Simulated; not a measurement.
# All-electron card of LuAs

```
Lu As
1.0
     0.00000    2.83819    2.83819
     2.83819    0.00000    2.83819
     2.83819    2.83819    0.00000
Lu As
1 1
Direct
  0.50000 0.50000 0.50000
  0.00000 0.00000 0.00000
```

Atoms are numbered in the order listed.

Conventional cell: a = 5.676 Å, b = 5.676 Å, c = 5.676 Å, α = 90.00°, β = 90.00°, γ = 90.00°. Around Lu (atom 1) lie 6 As at 2.84 Å. As (atom 2) is surrounded by 6 Lu at 2.84 Å.

The cell is the one relaxed in the Materials Project (mp-2017), not relaxed further here; entries there can be hypothetical.

No spin–orbit coupling, which matters for the heavy atoms here.

Levels of theory: DFT, r2SCAN, all-electron LAPW, scalar-relativistic; DFT, r2SCAN, PAW with the program's default frozen-core files, scalar-relativistic.

For LAPW: a Γ-centred 10×10×10 k mesh, Fermi–Dirac smearing of 0.08 eV, basis error target 0.5 meV/atom, no spin polarisation. PAW takes a cutoff of 500 eV at this cell (files made with PBE, cores remade for this functional). The runs share mesh, smearing and spin set-up. Values come from LAPW unless marked.

| Quantity | Value |
| --- | --- |
| Band gap | none: bands cross the Fermi level, a metal |
| Density of states at the Fermi level (0.2 eV bin) | 0.11 states/eV per cell |
| Löwdin charges (with 0.04 e of the cell spilling out of the atomic basis, so their sizes and signs hang on that basis) | Lu1 0.53, As2 -0.49 e |
| Bader charges (from the PAW run) | Lu1 +1.79, As2 -1.79 e |
| Volume per atom | 22.86 Å³ |
| Pressure at this cell | -0.03 GPa |

Run times: of two timed runs behind this (inputs of 2 atoms), the shorter needed 21 s of wall time and the longer 41 s, on one thread of Arm Neoverse V2. Launch command: `dft run input.yaml --threads 1 --pin off --max-ram 2048MiB --backend cpu --events-out ev --progress --plain --runs-dir out`. The hosts were shared, so the times are rough. The program was a development build.
